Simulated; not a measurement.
BaTiB2O6: Field gradients at the nuclei

The cell is a refined structure from the COD whose atoms were relaxed with PBE, the cell held.

```cif
data_BaTiB2O6
_symmetry_space_group_name_H-M 'R-3:H'
_symmetry_Int_Tables_number 148
_cell_length_a 5.0205
_cell_length_b 5.0205
_cell_length_c 16.3844
_cell_angle_alpha 90.000
_cell_angle_beta 90.000
_cell_angle_gamma 120.000
loop_
_atom_site_label
_atom_site_type_symbol
_atom_site_symmetry_multiplicity
_atom_site_Wyckoff_symbol
_atom_site_fract_x
_atom_site_fract_y
_atom_site_fract_z
Ba Ba 3 a 0.0000 0.0000 0.0000
Ti Ti 3 b 0.0000 0.0000 0.5000
B B 6 c 0.0000 0.0000 0.2343
O O 18 f 0.7691 0.6433 0.5707
```

One atom of each set is listed; the run and its k-mesh use a cell of 10 atoms with edges of 6.18, 6.18, 6.18 Å.

Computed with an electronic-structure code: DFT, PBE, plane waves and PAW, scalar-relativistic, 420 eV cutoff, Γ-centred 5×5×5 k-points, Fermi–Dirac smearing 0.02 eV.

C_Q = eQV_zz/h, which is 24.18 MHz for Q = 1 b and V_zz = 10²¹ V/m²; η = (V_xx − V_yy)/V_zz.

Ba-135: I = 3/2, Q = 153.0 mb; ⁴⁷Ti: I = 5/2, Q = 302.0 mb; B-11: I = 3/2, Q = 40.59 mb; 17O: I = 5/2, Q = -25.58 mb. Quadrupole moments are those of Pyykkö's year-2017 table.

**Question.** Which values are expected at the nuclei?

**Answer.** 

```csv
site,atoms,first shell,V_zz (10²¹ V/m²),η,C_Q (MHz)
Ba,1,12 O at 2.74–3.19 Å,2.26,0.00,8.37
Ti,1,6 O at 1.95 Å,0.57,0.00,4.18
B,2,3 O at 1.37 Å,2.57,0.00,2.52
O,6,"1 B at 1.37 Å, 1 Ti at 1.95 Å, angle 137°; also 2 Ba at 2.74–3.19 Å",5.54,1.00,-3.43
```

An axis of threefold or higher order runs through Ba, Ti and B, so V_zz lies along it and η is zero.

Without spin–orbit coupling (the program notes it for Ba) the gradients can shift by some per cent, and by up to a factor of two, as the program warns. Where η is near 1 the sign of V_zz means little.

Run time: the run behind this (10 atoms in its input) took 32 s of wall time on one thread of Intel Xeon Platinum 8488C (Sapphire Rapids), with a peak memory of 0.59 GiB. The command was `dft run input.yaml --threads 1 --pin off --max-ram 3072MiB --backend cpu --events-out ev --progress --plain --runs-dir out`. The host was shared, so the time is rough. The program was a development build.
